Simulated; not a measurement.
**Li3Sb under changes of volume**

One of the cells (17.522 Å³/atom); the others are scaled copies at fixed shape and fractional positions:

```
Sb Li
1.0
     0.00000    3.27246    3.27246
     3.27246    0.00000    3.27246
     3.27246    3.27246    0.00000
Sb Li
1 3
Direct
  0.00000 0.00000 0.00000
  0.25000 0.25000 0.25000
  0.75000 0.75000 0.75000
  0.50000 0.50000 0.50000
```

The cell comes from a database or a generator and needn't be the stable form of this composition.

```yaml
Program: an electronic-structure code
Functional: LDA
Potentials_or_basis: all-electron LAPW, scalar-relativistic
Cutoff: 138 eV (chosen from the basis error)
Basis_error_allowed: 0.002 eV/atom
k_mesh: 7 × 7 × 7
Occupations: fermi-dirac, width 0.05 eV
Spin: no spin polarisation
```

| volume (Å³/atom) | energy over the lowest point (meV/atom) | pressure (GPa) | gap on the mesh (eV) |
| --- | --- | --- | --- |
| 16.471 | 0.00 | -0.5 | 0.86 |
| 16.822 | 1.88 | -1.2 | 0.85 |
| 17.172 | 5.22 | -1.8 | 0.84 |
| 17.522 | 9.90 | -2.4 | 0.83 |
| 17.873 | 15.77 | -2.9 | 0.82 |
| 18.223 | ? | ? | ? |
| 18.574 | 30.61 | -3.8 | 0.80 |

Problem. What does the run at 18.223 Å³/atom give?

Solution. Energy over the lowest point 22.70 meV/atom; pressure -3.4 GPa; gap on the mesh 0.81 eV.

Worked out: A Birch-Murnaghan fit of order 3 (a polynomial in V^(-2/3)) to the other rows has its minimum at 16.25 Å³/atom, just outside them, with B0 = V·E''(V) = 37 GPa and B' = 4.0. It gives 22.70 meV/atom at 18.223 Å³/atom, against the run's 22.70, and -dE/dV = -3.4 GPa, against -3.4. A straight line through the other rows of the gap, of slope -0.499 eV per unit of ln V, gives 0.81 eV, against the run's 0.81.

Energies are extrapolated to zero smearing.

Caveats: spin-orbit coupling is left out, which moves the levels of the heavy elements; an odd mesh through Γ misses points on the zone boundary, where band edges often lie.

Time and hardware: 7 timed runs behind this (LDA single point; inputs of 4 atoms) took 1.1 to 1.3 s of wall time each (median 1.1 s), on 2 threads of Intel Xeon 6975P-C (Granite Rapids). Launch command: `dft run input.yaml --threads 2 --pin off --max-ram 6144MiB --backend cpu --events-out ev --progress --plain --runs-dir out`. The hosts were shared with other jobs. The program was a development build.
